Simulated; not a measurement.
**Co on a Zr site in ZrO2**

These are results of DFT PBE, scalar-relativistic, plane waves, PAW, not measurements. Run with 420 eV cutoff, 2×2×2 k-mesh, Gaussian smearing of 0.01 eV, collinear spin.

Host crystal, relaxed:

```
CELL_PARAMETERS angstrom
0.00000 2.55791 2.55791
2.55791 0.00000 2.55791
2.55791 2.55791 0.00000
ATOMIC_POSITIONS crystal
Zr 0.00000 0.00000 0.00000
O 0.25000 0.25000 0.25000
O 0.75000 0.75000 0.75000
```

Supercell of 24 atoms, rows in host cell vectors: 2 -2 0; 2 0 -2; 2 0 0. Atoms relax at the host's cell from a start displaced at random by 0.05 Å near the defect, so other minima may exist. The cell is small, so energies carry finite-size errors of tenths of an eV. The host's Kohn–Sham gap is 3.32 eV.

Defect: Co on a Zr site, charge +1.

Command:

```bash
dft run input.yaml --threads 4 --pin off --max-ram 10240MiB --backend cpu --events-out ev --progress --plain --runs-dir out
```

The input:

```yaml
crystal:
  lattice:
    - [-5.1158283606, 5.1158283606, 0.0]
    - [-5.1158283606, 0.0, 5.1158283606]
    - [0.0, 5.1158283606, 5.1158283606]
  atoms:
    - { symbol: Co, position: [1.0012873651, 0.9986925154, 0.4974270099], spin: 3.0 }
    - { symbol: Zr, position: [0.5041450669, 0.9955411978, 0.496615055] }
    - { symbol: Zr, position: [0.9972921259, 0.5024037844, 0.4966068239] }
    - { symbol: Zr, position: [0.9972872931, 0.9955517674, 0.0034766255] }
    - { symbol: Zr, position: [0.5041437273, 0.5023758752, 0.4966259864] }
    - { symbol: Zr, position: [0.5041491794, 0.9955263849, 0.0034574854] }
    - { symbol: Zr, position: [0.9973018724, 0.5023710207, 0.0034623266] }
    - { symbol: Zr, position: [0.5007098427, 0.4989573417, 2.21041e-05] }
    - { symbol: O, position: [0.8534317746, 0.8525574811, 0.3543332485] }
    - { symbol: O, position: [0.4415177221, 0.8503750543, 0.3522107274] }
    - { symbol: O, position: [0.8585325658, 0.4376065254, 0.3542853343] }
    - { symbol: O, position: [0.8522384056, 0.8500959038, 0.945047498] }
    - { symbol: O, position: [0.3570295879, 0.3551965112, 0.4312119035] }
    - { symbol: O, position: [0.3569924753, 0.930119013, 0.8562755281] }
    - { symbol: O, position: [0.9318520912, 0.3552534861, 0.856364937] }
    - { symbol: O, position: [0.3569957362, 0.35529498, 0.8563429916] }
    - { symbol: O, position: [0.6131706854, 0.6115619339, 0.1125813045] }
    - { symbol: O, position: [0.1631047056, 0.6114768374, 0.112678913] }
    - { symbol: O, position: [0.6132645962, 0.1613525996, 0.1125322983] }
    - { symbol: O, position: [0.6133288371, 0.6114585006, 0.6624172662] }
    - { symbol: O, position: [0.1068355231, 0.103500259, 0.1827094958] }
    - { symbol: O, position: [0.1057696356, 0.6831388599, 0.604151038] }
    - { symbol: O, position: [0.6877355344, 0.1032868497, 0.6052787183] }
    - { symbol: O, position: [0.1042991759, 0.103862447, 0.6055090554] }
  host:
    lattice:
      - [0.0, 2.5579141803, 2.5579141803]
      - [2.5579141803, 0.0, 2.5579141803]
      - [2.5579141803, 2.5579141803, 0.0]
    atoms:
      - { symbol: Zr, position: [0.0, 0.0, 0.0] }
      - { symbol: O, position: [0.25, 0.25, 0.25] }
      - { symbol: O, position: [0.75, 0.75, 0.75] }
total_charge: 1
basis:
  ecutwfc: 420
  xc_grid: 2
kpoints:
  mp_grid: { grid: [2, 2, 2], shift: [0.0, 0.0, 0.0] }
hamiltonian:
  xc: pbe
scf:
  occupations: { method: gaussian, width: 0.01 }
output:
  forces: true
  stress: false
  eigenvalues: true
  populations: true
  charged_corrections:
    defect_position: [1.0, 1.0, 0.5]
    epsilon: [[48.3206, 0.0, 0.0], [0.0, 48.3206, 0.0], [0.0, 0.0, 48.3206]]
  write_density: true
  write_potential: true
  elf: true
  volumetric_format: npy
magnetization:
  spin_polarized: true
relax:
  adjacent_minimum: "off"
  f_tol: 0.025
  max_steps: 45
```

From the output:

```
Warning: RAYON_NUM_THREADS=4 ignored (pool sized by the plan → 4); use --threads N
Crystal: 24 atoms, lattice volume = 267.780 Å³
Basis set: ecut = 420 eV, 5209 PW (Γ), exchange–correlation on 100×100×100 points (8 copies of the dense FFT grid, shifted against one another)
Bands: 124, of which v1, the nominal top of the filled ones, is band 98 counted from 1 (97 counted from 0)
Symmetry: 1 space group operations
Space group: P1 (ITA 1), of the structure as read, at distance tolerance 6.4e-5 Å
k-points: 8
relax step   1: F+E_penalty+E_count = -43535.20979187 eV  Δ(F+E_penalty+E_count) = +0.000e0 eV  max|allowed force component| = 4.607e-1 eV/Å  Δτ_max = 0.0000 Å
relax step   2: F+E_penalty+E_count = -43535.25169178 eV  Δ(F+E_penalty+E_count) = -4.190e-2 eV  max|allowed force component| = 9.315e-2 eV/Å  Δτ_max = 0.0446 Å
relax step   3: F+E_penalty+E_count = -43535.25478500 eV  Δ(F+E_penalty+E_count) = -3.093e-3 eV  max|allowed force component| = 5.515e-2 eV/Å  Δτ_max = 0.0101 Å
relax step   4: F+E_penalty+E_count = -43535.25545684 eV  Δ(F+E_penalty+E_count) = -6.718e-4 eV  max|allowed force component| = 3.814e-2 eV/Å  Δτ_max = 0.0023 Å
relax step   5: F+E_penalty+E_count = -43535.25579840 eV  Δ(F+E_penalty+E_count) = -3.416e-4 eV  max|allowed force component| = 1.346e-2 eV/Å  Δτ_max = 0.0022 Å
relax step   6: F+E_penalty+E_count = -43535.25586922 eV  Δ(F+E_penalty+E_count) = -7.082e-5 eV  max|allowed force component| = 7.254e-3 eV/Å  Δτ_max = 0.0017 Å
relax step   7: F+E_penalty+E_count = -43535.25592856 eV  Δ(F+E_penalty+E_count) = -5.934e-5 eV  max|allowed force component| = 6.805e-3 eV/Å  Δτ_max = 0.0022 Å
relax step   8: F+E_penalty+E_count = -43535.25596360 eV  Δ(F+E_penalty+E_count) = -3.504e-5 eV  max|allowed force component| = 7.069e-3 eV/Å  Δτ_max = 0.0019 Å
relax step   9: F+E_penalty+E_count = -43535.25599052 eV  Δ(F+E_penalty+E_count) = -2.692e-5 eV  max|allowed force component| = 9.523e-3 eV/Å  Δτ_max = 0.0016 Å
SCF converged after 7 iterations
Free energy (F): -43535.255991 eV
E sigma→0 (E₀):  -43535.255894 eV
Fermi energy:    10.878596 eV
```

The relaxation gained 0.05 eV in 9 steps. Time: 2.5 min on 4 threads of Arm Neoverse V1, with other jobs on the host, peak memory 1.3 GiB.